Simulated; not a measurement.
# PtS under changes of volume

One of the cells (18.672 Å³/atom); the others are scaled copies at fixed shape and fractional positions:

```
Pt S
1.0
     3.49446    0.00000    0.00000
     0.00000    3.49446    0.00000
     0.00000    0.00000    6.11629
Pt S
2 2
Direct
  0.00000 0.50000 0.00000
  0.50000 0.00000 0.50000
  0.00000 0.00000 0.25000
  0.00000 0.00000 0.75000
```

The cell comes from a database or a generator and needn't be the stable form of this composition.

| Quantity | Value |
| --- | --- |
| Program | unnamed code |
| Functional | PBE |
| Potentials or basis | built-in PAW |
| Cutoff | 420 eV (not typed: the program's choice for these potentials) |
| k mesh | 8 × 8 × 5 |
| Occupations | fermi-dirac, width 0.05 eV |
| Spin | no spin polarisation |

| volume (Å³/atom) | energy over the lowest point (meV/atom) | pressure (GPa) | gap on the mesh (eV) |
| --- | --- | --- | --- |
| 17.552 | 56.76 | 13.6 | 0.76 |
| 17.925 | 29.98 | 9.5 | 0.66 |
| 18.298 | 12.24 | 5.8 | 0.56 |
| 18.672 | 2.55 | 2.6 | 0.46 |
| 19.045 | 0.00 | -0.3 | 0.38 |
| 19.419 | 3.79 | -2.9 | 0.29 |
| 19.792 | ? | ? | ? |

**Question.** What does the run at 19.792 Å³/atom give?

**Answer.** Energy over the lowest point 13.19 meV/atom; pressure -5.1 GPa; gap on the mesh 0.22 eV.

Worked out: A Birch-Murnaghan fit of order 3 (a polynomial in V^(-2/3)) to the other rows has its minimum at 19.00 Å³/atom with B0 = V·E''(V) = 140 GPa and B' = 5.1 at fixed shape and positions, which overstates the stiffness. It gives 13.18 meV/atom at 19.792 Å³/atom, against the run's 13.19, and -dE/dV = -5.1 GPa, against -5.1. A straight line through the other rows of the gap, of slope -4.65 eV per unit of ln V (its deformation potential), extrapolates to 0.20 eV, against the run's 0.22.

Energies are extrapolated to zero smearing.

Caveats: odd divisions of the mesh miss points on the zone boundary, where band edges often lie, so the gap on the mesh can be too wide; spin-orbit coupling is left out, which moves the levels of the heavy elements.

A mesh can miss the band edges.

Time and hardware: 7 timed runs behind this (PBE single point; inputs of 4 atoms) took 2.1 to 3 s of wall time each (median 2.3 s), on 2 threads of Arm Neoverse V1. Launch command: `dft run input.yaml --threads 2 --pin off --max-ram 5120MiB --backend cpu --events-out ev --progress --plain --runs-dir out`. The hosts were shared, so the times are rough. The program was a development build.
